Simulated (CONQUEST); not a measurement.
An input for CONQUEST 1.3 (CdPt):

Conquest_input

```
IO.Title CdPt
IO.Coordinates coords.dat
IO.FractionalAtomicCoords T
IO.Iprint 2
IO.Iprint_init 1
General.NumberOfSpecies 2
General.PseudopotentialType hamann
General.FunctionalType 104
General.DifferentFunctional T
AtomMove.TypeOfRun scf
AtomMove.FullStress T
Grid.GridCutoff 80
DM.SolutionMethod diagon
Diag.MPMesh T
Diag.GammaCentred T
Diag.MPMeshX 4
Diag.MPMeshY 4
Diag.MPMeshZ 1
Diag.kT 0.00183747
minE.SCTolerance 1e-6
SC.MaxIters 80
IO.AtomChargeOutput T
SC.KerkerPreCondition T
SC.KerkerFactor 0.3
SC.LinearMixingFactor 0.3
%block ChemicalSpeciesLabel
1 195.080 Pt
2 112.410 Cd
%endblock
```

The input coords.dat:

```
    5.6416938834     0.0000000000     0.0000000000
    0.0000000000     5.6416938834     0.0000000000
    0.0000000000     0.0000000000    46.5158578598
6
  0.5000000000   0.5000000000   0.6953093720 1 T T T
  0.0000000000   0.0000000000   0.6171856230 2 T T T
  0.5000000000   0.5000000000   0.5390618740 1 T T T
  0.0000000000   0.0000000000   0.4609381260 2 T T T
  0.5000000000   0.5000000000   0.3828143770 1 T T T
  0.0000000000   0.0000000000   0.3046906280 2 T T T
```

Potentials or basis: PseudoDojo NC PBEsol, SZ, grid cutoff 80 Ha.

Run with:

```console
$ OMP_NUM_THREADS=1 Conquest
```

Q: Does this run start?

A: The run stopped without a result. It printed:

Output:

```text
Simulation cell dimensions:     5.6417 a0 x     5.6417 a0 x    46.5159 a0

      Atomic coordinates (a0)
         Atom         X         Y         Z  Species
            1    2.8208    2.8208   32.3429        1
            2    0.0000    0.0000   28.7089        2
            3    2.8208    2.8208   25.0749        1
            4    0.0000    0.0000   21.4409        2
            5    2.8208    2.8208   17.8069        1
            6    0.0000    0.0000   14.1729        2
[... 34 lines left out ...]
           radial cut-off to be used is taken to be max PAO cut-off radius for this species:    6.684721

           greatest ang. mom. for making density from PAOs:  2
    Minimum blocs/proc is     1728. Maximum blocs/proc is     1728
    set_atom_dens: In set_atomic_density, electrons :     114.000000000000
 matrix_size & matrix_size_padH =           60          60

    Screened ion int: energy:    -740.031522873396 Ha

  Error in process    1
  control: Runtype not specified !

MPI_ABORT
```

Run time: the WC single point behind this lasted 3.5 s of wall time on one thread of Intel Xeon at 2.8 GHz (Skylake/Cascade Lake). The host was shared with other jobs.
